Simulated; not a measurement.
# S: the effect of target pressure

Crystal: S.

```xyz
6
Lattice="5.4090 3.1229 1.4267 -5.4090 3.1229 1.4267 0.0000 -6.2458 1.4267" Properties=species:S:1:pos:R:3 pbc="T T T"
S     4.1595   -1.7607    2.4018
S    -3.6046   -2.7219    2.4018
S    -0.5550    4.4826    2.4018
S    -4.1595    1.7607    1.8782
S     3.6046    2.7219    1.8782
S     0.5550   -4.4826    1.8782
```

This isn't the form of S at room conditions, which is orthorhombic, of S8 rings.

Alike in all runs:

| Quantity | Value |
| --- | --- |
| Program | unnamed code |
| Task | relaxation of cell and atoms |
| Functional | PBEsol |
| Potentials or basis | built-in PAW |
| Cutoff | 420 eV (not typed: the program's choice for these potentials) |
| k mesh | 7 × 7 × 7 |
| Occupations | fermi-dirac, width 0.05 eV |
| Spin | no spin polarisation |

Each run relaxes the cell or the atoms first.

**Question.** One run gave: relaxed volume 14.59 Å³/atom; gap on the mesh 0.77 eV. Which target pressure did it use?
A. 2 GPa
B. 10 GPa
C. 0 GPa
D. 20 GPa
E. 5 GPa

**Answer.** D.

```tsv
target pressure	relaxed volume (Å³/atom)	gap on the mesh (eV)
0 GPa	22.87	2.04
2 GPa	19.80	1.75
5 GPa	18.01	1.55
10 GPa	16.39	1.31
20 GPa	14.59	0.77
30 GPa	13.48	0.32
```

Caveats: odd divisions of the mesh miss points on the zone boundary, where band edges often lie, so the gap on the mesh can be too wide; the plane-wave basis is chosen anew once the cell has moved, so the energies of steps on either side of that aren't comparable; the PAW data sets come from PBE, with cores solved anew for the run's functional, which leaves a small shift of forces and pressure; the volume moved by over 15 % (some runs).

A k mesh can miss the band edges.

Run times: 6 timed runs behind this (PBEsol cell relaxation; inputs of 6 atoms) took 31 to 48 s of wall time each (median 42 s), on 2 threads of Arm Neoverse V2. Launch command: `dft run input.yaml --threads 2 --pin off --max-ram 5632MiB --backend cpu --events-out ev --progress --plain --runs-dir out`. The hosts were shared, and the program was a development build.
